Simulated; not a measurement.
NbW:

```
W Nb
1.0
     1.61743   -2.27363    0.00000
     1.61743    2.27363    0.00000
     0.00000    0.00000    4.59849
W Nb
1 1
Cartesian
  1.6174 0.0000 2.2992
  0.0000 0.0000 0.0000
```

The cell comes from a database or a generator and needn't be the stable form of this composition.

Base run:

| Quantity | Value |
| --- | --- |
| Program | unnamed code |
| Functional | LDA |
| Potentials or basis | all-electron LAPW, scalar-relativistic |
| Cutoff | 273 eV (chosen from the basis error) |
| Basis error allowed | 0.001 eV/atom |
| k mesh | 10 × 10 × 6 |
| Occupations | fermi-dirac, width 0.05 eV |
| Spin | no spin polarisation |

Its results: pressure -11.4 GPa.

Q: The run is repeated on the same cell with these changes: functional from LDA to PBEsol. What comes out?

A: Pressure -6.7 GPa.

PBEsol binds less tightly than LDA, so the same cell stands under more pressure.

Wall time of the runs with 2 atoms in the input: PBEsol band structure, 99 s; LDA band structure, 1.7 min. They ran on one thread of Arm Neoverse N1. The times give a sense of scale, and aren't a controlled comparison. The hosts were shared with other jobs. The program was a development build.
